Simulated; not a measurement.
# YBe13 — electrostatic potentials at the Be nuclei

Cell: a computed structure from the Materials Project (it need not be an observed phase), atoms as given.

Space group Fm-3c (No. 226); a = 10.2091 Å.

```csv
site,Wyckoff,site symmetry,x,y,z
Y,8a,432,0.2500,0.7500,0.7500
Be3,8b,m-3.,0.5000,0.0000,0.0000
Be5,96i,m..,0.8864,0.5000,0.1762
```

One atom of each set is listed; the run and its k-mesh use a cell of 28 atoms with edges of 7.22, 7.22, 7.22 Å.

The numbers come from a DFT calculation (PBE, plane waves and PAW, scalar-relativistic, 420 eV cutoff, Γ-centred 5×5×5 k-points, Fermi–Dirac smearing 0.05 eV).

The potential at a nucleus is that of all electrons and the other nuclei. A higher potential binds the core electrons more strongly, so differences between sites of one element are the initial-state part of core-level shifts.

**Question.** Rank the Be sites by the potential at the nucleus, lowest first, and give each against the lowest.
A. Be3: 12 Be at 2.14 Å
B. Be5: 10 Be at 2.14–2.32 Å

**Answer.** A (0.00 V), B (0.69 V).

The run behind this (28 atoms in its input) took 46 s of wall time on one thread of Arm Neoverse V1. The command was `dft run input.yaml --threads 1 --pin off --max-ram 2560MiB --backend cpu --events-out ev --progress --plain --runs-dir out`. The host was shared, so the time is rough. The program was a development build.
